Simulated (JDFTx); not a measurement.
NbRu in JDFTx: convergence with k mesh

Input of the first run (k mesh 1 × 1 × 1); the others differ in this setting and in those tied to it:

NbRu.in

```
include NbRu.lattice
coords-type Lattice
include NbRu.ionpos

ion-species pseudo/Ru.upf
ion-species pseudo/Nb.upf
elec-cutoff 40
elec-ex-corr gga-PBE
kpoint-folding 1 1 1
elec-smearing Gauss 0.0018374661
elec-n-bands 21
electronic-SCF nIterations 100 energyDiffThreshold 1e-09
electronic-minimize nIterations 30 energyDiffThreshold 1e-7
converge-empty-states yes
forces-output-coords Cartesian

dump-name run.$VAR
dump End Ecomponents EigStats BandEigs Kpoints Forces Stress
```

Contents of NbRu.lattice:

```
lattice \
    6.0168879808     0.0000000000     0.0000000000 \
    0.0000000000     6.0168879808     0.0000000000 \
    0.0000000000     0.0000000000     6.0168879808
```

File NbRu.ionpos:

```
ion Ru     0.5000000000     0.5000000000     0.5000000000 1
ion Nb     0.0000000000     0.0000000000     0.0000000000 1
```

Potentials or basis: SPMS-PBE-1.0.

The run is started by

```sh
$ jdftx -c 1 -i NbRu.in -o NbRu.out
```

Hardware: 1 thread of Arm Neoverse V2, on a shared host.

The values tried are 1 × 1 × 1, 2 × 2 × 2, 3 × 3 × 3, 4 × 4 × 4, 5 × 5 × 5, 6 × 6 × 6, 8 × 8 × 8, 10 × 10 × 10, loosest first. From which on does the pressure stay within 0.1 GPa of the tightest run that finished?

From 8 × 8 × 8 on.

```
      k mesh  energy less the tightest run, at zero smearing (meV/atom)  pressure (GPa)  SCF cycles  CPU time (s)  peak memory (GiB)
   1 × 1 × 1                                                   -3623.87          -33.63          12           3.1               0.05
   2 × 2 × 2                                                     694.19           -2.51          33            16               0.05
   3 × 3 × 3                                                    -129.27           -2.89          14           9.7               0.05
   4 × 4 × 4                                                      39.41           -1.13          14            23               0.06
   5 × 5 × 5                                                     -22.21           -2.38          14            23               0.06
   6 × 6 × 6                                                       3.66           -1.49          14            47               0.08
   8 × 8 × 8                                                       6.32           -1.79          14            82               0.12
10 × 10 × 10                                                       0.00           -1.88          14           120               0.17
```

Not settled before the last step: the energy (to 1 meV/atom). Meshes of other sizes hit other points, so gaps and Fermi surfaces needn't settle smoothly. The tightest run that finished is the yardstick and may itself not be fully converged.
